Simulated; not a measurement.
InAs: strain and displacement

```xyz
2
Lattice="0.0000 3.0240 3.0240 3.0240 0.0000 3.0240 3.0240 3.0240 0.0000" Properties=species:S:1:pos:R:3 pbc="T T T"
In    0.0000    0.0000    0.0000
As    4.5360    4.5360    4.5360
```

Atom numbers follow the list: In1, As2.

The conventional cell has a = 6.048 Å, b = 6.048 Å, c = 6.048 Å, α = 90.00°, β = 90.00°, γ = 90.00°. In (atom 1) has 4 As at 2.62 Å as nearest neighbours. As (atom 2) is surrounded by 4 In at 2.62 Å.

The cell is COD entry 1537448, as deposited and not checked against the literature; nothing was relaxed. It is an old determination, and later ones may differ.

Spin–orbit coupling is left out, though it moves levels of the heavy atoms by tenths of an eV or more.

Level of theory: DFT, PBE, all-electron LAPW, scalar-relativistic.

Numerical set-up: a Γ-centred 10×10×10 k mesh, Fermi–Dirac smearing of 0.08 eV, basis error target 0.5 meV/atom, no spin polarisation.

The unchanged cell is at 3.89 GPa.

In a metal, stresses and small energies carry noise from the k mesh.

x, y and z are the Cartesian axes of the cell as listed; fractional coordinates follow a strain, and an engineering shear is twice the off-diagonal strain component.

**Question.** With this change (z strained by -2 % at fixed volume), what becomes of the energy and stress?

**Answer.** Energy change +2 meV/atom; stress change (xx, yy, zz, yz, xz, xy) -0.32, -0.32, 0.58, 0.00, 0.00, 0.00 GPa, compression positive.

With equal xy, yz and zx engineering shear strains of +3 %: energy change +14 meV/atom; stress change (xx, yy, zz, yz, xz, xy) 0.25, 0.25, 0.25, -1.77, -1.77, -1.77 GPa, compression positive; change of the force on As2 (0.230, 0.230, 0.230) eV/Å.

**Question.** With this change (atom 1 (In) moved by (0.0300, 0.0000, 0.0000) Å), what becomes of the energy and stress and forces?

**Answer.** Energy change +2 meV/atom; stress change (xx, yy, zz, yz, xz, xy) 0.00, 0.03, 0.03, -0.77, 0.00, 0.00 GPa, compression positive; change of the force on In1 (-0.237, 0.000, 0.000) eV/Å.

**Question.** What force constant does this one finite step give for In1 along its displacement (all its periodic images move with it)?

**Answer.** k = −ΔF·u/|u|² = 7.91 eV/Å², so the force pulls the atom back.

Cost: 4 timed runs behind this (inputs of 2 atoms) needed 25 s to 1.9 min of wall time each, on one thread (processor not recorded). The program was a development build.
